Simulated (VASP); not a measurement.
Crystal: LaSe.

```
CELL_PARAMETERS angstrom
3.71358 0.00000 0.00000
0.00000 3.71358 0.00000
0.00000 0.00000 3.71358
ATOMIC_POSITIONS crystal
La 0.00000 0.00000 0.00000
Se 0.50000 0.50000 0.50000
```

The cell comes from a database or a generator and needn't be the stable form of this composition.

```yaml
Program: VASP 6.6.1
Task: single point
Functional: PBE
Potentials_or_basis: VASP PAW PBE potentials, release 64 (La, Se)
Cutoff: 520 eV
k_mesh: 7 × 7 × 7
Occupations: fermi-dirac, width 0.05 eV
Spin: no spin polarisation
```

On this cell: pressure -0.1 GPa; largest force zero by symmetry; band gap on the k mesh none (metal or under the smearing width).

The same run follows on a disturbed copy (atoms moved at random, drawn with an rms of 0.05 Å):

```
La Se
1.0
     3.71358    0.00000    0.00000
     0.00000    3.71358    0.00000
     0.00000    0.00000    3.71358
La Se
1 1
Direct
  0.99878 0.99687 0.00409
  0.50200 0.48988 0.50582
```

What does the disturbed cell give?

The energy (extrapolated to zero smearing) moves by +0.6 meV/atom; pressure -0.1 GPa; largest force 0.086 eV/Å; band gap on the k mesh none (metal or under the smearing width).

Forces in eV/Å, atoms in the order of the input:
```
La   0.035 -0.076  0.019
Se  -0.035  0.076 -0.019
```

Timing: of two timed runs behind this (PBE single point; inputs of 2 atoms), the shorter took 9.8 s of wall time and the longer 46 s, on one MPI rank of Intel Xeon 6975P-C (Granite Rapids). Launch command: `mpirun -np 1 vasp_std > vasp.out`. The hosts were shared, so the times are rough.
